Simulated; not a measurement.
# Will S and Se mix in PtS$_{2}$?

Theory: DFT PBE+D3(BJ), scalar-relativistic, plane waves, PAW. Run with 420 eV cutoff, 10×8×6 k-mesh, Gaussian smearing of 0.10 eV, no spin polarisation.

The relaxed crystal:

```xyz
6
Lattice="-1.7917 3.1032 0.0000 0.0000 0.0000 4.6623 5.3750 3.1032 0.0000" Properties=species:S:1:pos:R:3 pbc="T T T"
Pt   -1.7917    3.1032    0.0000
Pt    1.7917    3.1032    0.0000
S     0.0000    2.0688    1.2064
S     3.5833    2.0688    1.2064
S     1.7917    1.0344    3.4559
S     3.5833    4.1376    3.4559
```

Se takes some of the 4 S sites (atoms counted from 1 above); cell and atoms relax within the symmetry of each ordered start. Mixing energies are taken at zero smearing, per mixed site, over the two end members in this structure (P-3m1 (164); 17.28 and 19.79 Å³/atom), which needn't be the usual structure of either.

Spin-orbit coupling is left out, which matters for the bands and energies of heavy elements.

The lowest cell of each fraction:

```tsv
x(Se)	sites with Se	ΔH (meV/site)
0.250	4	10.2
0.500	4 5	10.3
0.750	3 4 5	11.1
```

Q: Read these as a regular solution, ΔH = Ω x(1 − x). What Ω does each fraction give, and does one Ω describe them?

A:
| x(Se) | x(1 − x) | Ω (meV) | ideal entropy (k_B/site) |
| --- | --- | --- | --- |
| 0.250 | 0.1875 | 54 | 0.562 |
| 0.500 | 0.2500 | 41 | 0.693 |
| 0.750 | 0.1875 | 59 | 0.562 |

A least-squares fit gives Ω = 49 meV. The values spread by 18 meV, so the parabola is a rough summary: ordered cells differ in their arrangement as well as their fraction, and the curve can be lopsided.

Q: What does that say about mixing at finite temperature?

A: Ω > 0 means a miscibility gap at low temperature. With ideal entropy the free energy Ωx(1 − x) + k_BT[x ln x + (1 − x) ln(1 − x)] loses its double well at T_c = Ω/2k_B = 290 K. At 1000 K the spinodal, x(1 − x) = k_BT/2Ω, has no solution, so the solution is stable at all fractions. The end members differ by 4.6 % in mean lattice spacing, so strain energy is a likely large part of Ω. The estimate takes small ordered cells for a random alloy and leaves out vibrations, short-range order, melting and other structures, so it gives a scale, not a phase diagram.

Cost: 6 runs of about 13 core-minutes in all, on Intel Xeon 6975P-C (Granite Rapids) (shared hosts).